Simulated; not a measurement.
# MoS2: stiffness from a series of strains

```
CELL_PARAMETERS angstrom
3.16100 0.00000 0.00000
-1.58050 2.73751 0.00000
0.00000 0.00000 12.29500
ATOMIC_POSITIONS crystal
Mo 0.33333 0.66667 0.25000
Mo 0.66667 0.33333 0.75000
S 0.33333 0.66667 0.62750
S 0.66667 0.33333 0.12750
S 0.33333 0.66667 0.87250
S 0.66667 0.33333 0.37250
```

Atom numbers follow the list: Mo1, Mo2, S3, S4, S5, S6.

The cell comes from COD entry 9007660, which wasn't checked; take it as a given geometry.

These are results of an electronic-structure code, DFT, LDA, all-electron LAPW, scalar-relativistic, not measurements.

Settings: a Γ-centred 10×10×3 k mesh, Fermi–Dirac smearing of 0.03 eV, basis error target 1 meV/atom, no spin polarisation.

The strain is applied along the Cartesian axes of the cell as listed (γ is the engineering shear, twice εxy = εyz = εzx). Fractional coordinates are held (clamped ions).

σ is the change of stress from the unstrained cell, whose pressure is 1.12 GPa (positive in compression); in σ tension is positive, so slopes are stress–strain coefficients at that pressure.

Only quantities that a quadratic follows smoothly over the whole series are listed; rougher ones are left out.

```
      γ  σxy (GPa)  σyz (GPa)
-0.0300      -2.75      -4.65
-0.0200      -1.81      -3.07
-0.0100      -0.89      -1.52
 0.0000       0.00       0.00
 0.0200       1.71       2.97
 0.0300       2.53       4.41
```

Fit the series and read off the stiffness at zero strain.

Least-squares fits y = p0 + p1 x + p2 x² to the rows give σxy (GPa): p1 = 88, p2 = -120; σyz (GPa): p1 = 151, p2 = -140.

One run, at γ = 0.0100, is withheld. Predict its row.

The fits give 0.87, 1.50; the run gave 0.87, 1.50.

Timing: 7 timed runs behind this (inputs of 6 atoms) took 95 s to 2.6 min of wall time each (median 2.4 min), on 2 threads of Arm Neoverse V2 or Intel Xeon Platinum 8259CL (Skylake/Cascade Lake). Launch command: `dft run input.yaml --threads 2 --pin off --max-ram 8192MiB --backend cpu --events-out ev --progress --plain --runs-dir out`. The hosts were shared with other jobs. The program was a development build.
